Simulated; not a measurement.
## The Li–Cl system

These are results of an electronic-structure code, DFT PBE, scalar-relativistic, plane waves, PAW, not measurements. All cells share a 420 eV cutoff and Γ-centred k meshes spaced at most about 0.3 Å⁻¹ (about 0.25 or finer for metals, 2π included). No spin polarisation.

Formation energies are uncorrected and refer to the elements' standard structures at the same level (Cl₂ as a molecule).

All energies are static (0 K, no zero-point motion). Weakly bound directions are ill-defined at this level, which has no dispersion term (Li5Cl3 P4/mmm, Li3Cl2 R-3m, LiCl3 P6_3/mmc). Kohn–Sham gaps at this level usually fall short of measured ones. In Li3Cl2 R-3m, LiCl2 P3_121, LiCl6 Pm-3m an odd number of electrons in the primitive cell allows no gap without spin; a larger cell or a magnetic state could open one. A magnetic state wasn't ruled out in cells without spin, among them Li2Cl3 R-3c, LiCl2 P3_121, LiCl3 P6_3/mmc, LiCl6 Pm-3m.

Database cells and invented structures were relaxed alike (other known phases may be missing); the table has the lowest at each composition. The Crystallography Open Database lists cells of LiCl in space groups or compositions that no row was matched to. With those missing, distances from the hull are lower bounds, and a phase on this hull needn't be on the true one. Materials Project cells can be hypothetical. The lowest database cell of Li (-0.004) lies slightly below the reference, and the hull starts from that value.

| phase | lowest structure | reached from | V (Å³/atom) | ΔE_f (eV/atom) | above hull (eV/atom, at least) | gap on mesh (eV) |
| --- | --- | --- | --- | --- | --- | --- |
| Li4Cl | I4/mmm (No. 139) | EuGa4 type (I4/mmm) | 20.4 | -0.467 | 0.286 | 0.00 |
| Li3Cl | R-3c (No. 167) | anti-AlF3 type (R-3c) | 20.9 | -0.735 | 0.205 | 0.08 |
| Li5Cl3 | P4/mmm (No. 123) | Ti3Pd5 type (P4/mmm) | 19.4 | -1.124 | 0.285 | 0.00 |
| Li3Cl2 | R-3m (No. 166) | anti-tetradymite type (R-3m) | 19.4 | -1.396 | 0.107 | 0.00 |
| Li5Cl4 | Pbam (No. 55) | 4-connected net, two elements alternating, guests in its cages | 21.4 | -1.560 | 0.109 | 0.00 |
| LiCl | P6_3mc (No. 186) | a Materials Project cell | 21.0 | -1.878 | 0.000 | 5.94 |
| Li2Cl3 | R-3c (No. 167) | corundum type (R-3c) | 19.7 | -1.274 | 0.228 | 0.00 |
| LiCl2 | P3_121 (No. 152) | quartz type (P3_121) | 23.3 | -1.118 | 0.134 | 0.00 |
| LiCl3 | P6_3/mmc (No. 194) | Ni3Sn (D0_19) type (P6_3/mmc) | 25.3 | -0.501 | 0.438 | 0.00 |
| LiCl6 | Pm-3m (No. 221) | random cell | 23.2 | -0.166 | 0.370 | 0.00 |

On the hull of the phases computed: LiCl.

Li3Cl2 in this cell would release 107 meV/atom by parting into 20.0 % Li + 80.0 % LiCl (shares of atoms). Li5Cl4 in this cell would release 109 meV/atom by parting into 11.1 % Li + 88.9 % LiCl (shares of atoms). LiCl2 in this cell would release 134 meV/atom by parting into 33.3 % Cl₂ gas + 66.7 % LiCl (shares of atoms). Some candidate types were left out of the draw beforehand, so a known form may be missing.
